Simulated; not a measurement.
# ZrOs under strain

These are results of an electronic-structure code, DFT PBE, scalar-relativistic, plane waves, PAW, not measurements. Run with 420 eV cutoff, 12×12×12 k-mesh, Gaussian smearing of 0.10 eV, no spin polarisation.

Reference structure (relaxed):

```
Zr Os
1.0
     3.28223    0.00000    0.00000
     0.00000    3.28223    0.00000
     0.00000    0.00000    3.28223
Zr Os
1 1
Cartesian
  1.6411 1.6411 1.6411
  0.0000 0.0000 0.0000
```

Deformation: c alone is stretched, the rest of the cell is held and the atoms relax, all within the symmetry that the strain leaves. Energies are extrapolated to zero smearing. Stress is positive in compression, on the Cartesian axes of the cell above.

Spin–orbit coupling is left out, which can shift energies with elements as heavy as these.

| strain (%) | ΔE (meV/atom) | a (Å) | b (Å) | c (Å) | σxx (GPa) | σyy (GPa) | σzz (GPa) |
| --- | --- | --- | --- | --- | --- | --- | --- |
| -3.0 | 19.8 | 3.282 | 3.282 | 3.184 | 3.95 | 3.95 | 12.38 |
| -2.0 | ? | 3.282 | 3.282 | 3.217 | ? | ? | ? |
| -1.0 | 2.0 | 3.282 | 3.282 | 3.249 | 1.20 | 1.20 | 3.85 |
| +0.0 | 0.0 | 3.282 | 3.282 | 3.282 | -0.06 | -0.06 | -0.06 |
| +1.0 | ? | 3.282 | 3.282 | 3.315 | ? | ? | ? |
| +2.0 | 8.1 | 3.282 | 3.282 | 3.348 | -2.38 | -2.38 | -7.20 |
| +3.0 | 17.9 | 3.282 | 3.282 | 3.381 | -3.44 | -3.44 | -10.48 |

Task: Fill in the row at -2.0 %.

Result: ΔE 8.5 meV/atom; σxx 2.54 GPa; σyy 2.54 GPa; σzz 8.01 GPa.

Task: Fill in the row at +1.0 %.

Result: ΔE 2.1 meV/atom; σxx -1.25 GPa; σyy -1.25 GPa; σzz -3.74 GPa.

Timing: 7 of the runs behind this (PBE single point; inputs of 2 atoms) took 2.9 to 6.4 s of wall time each (median 6.1 s), on one thread (processor not recorded). The program was a development build.
